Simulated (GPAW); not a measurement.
A run of GPAW 26.7.0:

File run.py:

```python
from ase.dft.bandgap import bandgap
from ase.io import read, write
from ase.units import GPa
from gpaw import GPAW, PW

atoms = read('GaP.cif')

calc = GPAW(mode=PW(450),
            xc='LDA',
            kpts={'size': (7, 7, 4), 'gamma': True},
            occupations={'name': 'fermi-dirac', 'width': 0.05},
            nbands=18,
            convergence={'density': 1e-05, 'energy': 1e-05},
            maxiter=80,
            txt='gpaw.txt')
atoms.calc = calc
energy = atoms.get_potential_energy()
forces = atoms.get_forces()
stress = atoms.get_stress()
calc.write('gs.gpw')
write('result.traj', atoms)
print(f'Energy: {energy:.6f} eV')
print('Forces (eV/A):')
print(forces.round(4))
print('Stress (GPa):', (stress / GPa).round(3))
print('Fermi level:', round(calc.get_fermi_level(), 4), 'eV')
print(f'Gap: {bandgap(calc)[0]:.4f} eV, direct: {bandgap(calc, direct=True)[0]:.4f} eV')
```

File GaP.cif:

```cif
data_GaP
_cell_length_a 3.84171888
_cell_length_b 3.84171888
_cell_length_c 6.33293273
_cell_angle_alpha 90.00000000
_cell_angle_beta 90.00000000
_cell_angle_gamma 120.00000000
_space_group_name_H-M_alt 'P6_3mc'
_space_group_name_Hall 'P 6c -2c'
_space_group_IT_number 186
loop_
_space_group_symop_operation_xyz
'x,y,z'
'x-y,x,z+1/2'
'-y,x-y,z'
'-x,-y,z+1/2'
'-x+y,-x,z'
'y,-x+y,z+1/2'
'y,x,z+1/2'
'x,x-y,z'
'x-y,-y,z+1/2'
'-y,-x,z'
'-x,-x+y,z+1/2'
'-x+y,y,z'
loop_
_atom_site_label
_atom_site_type_symbol
_atom_site_symmetry_multiplicity
_atom_site_Wyckoff_symbol
_atom_site_fract_x
_atom_site_fract_y
_atom_site_fract_z
_atom_site_occupancy
Ga1 Ga 2 b 0.3333333333 0.6666666667 0.0000544900 1
P1 P 2 b 0.3333333333 0.6666666667 0.3739455100 1
```

Potentials or basis: the program's PAW data sets (release 1.2.1) made for this functional, pw.

The run is started by

```console
$ OMP_NUM_THREADS=1 python run.py
```

Hardware: 1 thread of AMD EPYC 9B45 (Zen 5), on a shared host.

Task: Estimate the wall time of this run.

Result: Wall time 5.3 s on 1 thread of AMD EPYC 9B45 (Zen 5), with other jobs on the host, peak memory 0.16 GiB. Counts: scf iterations 10, plane waves 1786, bands 18, k points 28.
